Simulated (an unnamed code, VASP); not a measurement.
This is a calculation of Fe3Ge for the unnamed code.

input.yaml

```yaml
crystal:
  lattice:
    - [3.5857754603, 0.0, 0.0]
    - [0.0, 3.5857754603, 0.0]
    - [0.0, 0.0, 3.5857754603]
  atoms:
    - { symbol: Ge, position: [0.0, 0.0, 0.0] }
    - { symbol: Fe, position: [0.5, 0.0, 0.5], spin: 3.0 }
    - { symbol: Fe, position: [0.5, 0.5, 0.0], spin: 3.0 }
    - { symbol: Fe, position: [0.0, 0.5, 0.5], spin: 3.0 }
kpoints:
  mp_grid: { grid: [7, 7, 7] }
scf:
  occupations: { method: fermi_dirac, width: 0.05 }
hamiltonian:
  xc: pbesol
  pseudopotentials: { kind: all_electron, lapw: { basis_error: 0.001 } }
magnetization:
  spin_polarized: true
output:
  forces: true
  stress: true
  eigenvalues: true
```

Potentials or basis: all-electron LAPW, scalar-relativistic.

Command:

```bash
$ dft run input.yaml --threads 4 --pin off --max-ram 12288MiB --backend cpu --events-out ev --progress --plain --runs-dir out
```

Question: Translate it to VASP 6.6.1. Potentials there: VASP PAW PBE potentials, release 64 (Ge_d, Fe).

Answer: As run (the cutoff follows the program's own potentials):

Contents of INCAR:

```
SYSTEM = Fe3Ge
  PREC = Accurate
  ENCUT = 520
  EDIFF = 1E-7
  ISMEAR = -1
  SIGMA = 0.05
  LREAL = .False.
  LASPH = .True.
  NELM = 150
  ALGO = Normal
  ISIF = 2
  LWAVE = .False.
  LCHARG = .True.
  ISPIN = 2
  MAGMOM = 0 3 3 3
  LORBIT = 11
  LMAXMIX = 4
  GGA = PS
  LELF = .True.
  LVHAR = .True.
  NBANDS = 31
```

KPOINTS

```
regular mesh
0
Gamma
  7 7 7
  0 0 0
```

File POSCAR:

```
Fe3Ge
1.0
    3.5857754603      0.0000000000      0.0000000000
    0.0000000000      3.5857754603      0.0000000000
    0.0000000000      0.0000000000      3.5857754603
Ge Fe
1 3
Direct
    0.0000000000      0.0000000000      0.0000000000
    0.5000000000      0.0000000000      0.5000000000
    0.5000000000      0.5000000000      0.0000000000
    0.0000000000      0.5000000000      0.5000000000
```

Potentials or basis: VASP PAW PBE potentials, release 64 (Ge_d, Fe).

Run with:

```bash
$ cat potpaw_PBE.64/Ge_d/POTCAR potpaw_PBE.64/Fe/POTCAR > POTCAR
$ mpirun -np 1 vasp_std > vasp.out
```

Both were run:

|  | VASP | unnamed code | unnamed code less VASP |
| --- | --- | --- | --- |
| gap on the k mesh at the Fermi level (eV) | none | none | - |
| pressure (GPa) | -0.3 | -0.5 | -0.28 |
| net moment per atom (μB) | 1.56 | 1.56 | -0.001 |
| size of the moment on the site where the two differ most (μB) | 2.11 | 2.14 | +0.034 |

Site moments also hang on the region over which each program counts them. A gap of «none» marks a metal or a gap that the smearing closes. The unnamed code ran all-electron here, so the differences hold the error of VASP's frozen core and of both bases.

Caveats: the PAW data sets were made with another functional, which shifts forces and pressure a little (VASP).

Time and hardware:

- unnamed code: 12 s of wall time on 4 threads of an Arm Neoverse V2, started by `dft run input.yaml --threads 4 --pin off --max-ram 12288MiB --backend cpu --events-out ev --progress --plain --runs-dir out`.

Each time is that of a single run on a host shared with other jobs, which can slow it. A run may also have computed things that aren't shown. The unnamed code was a development build.
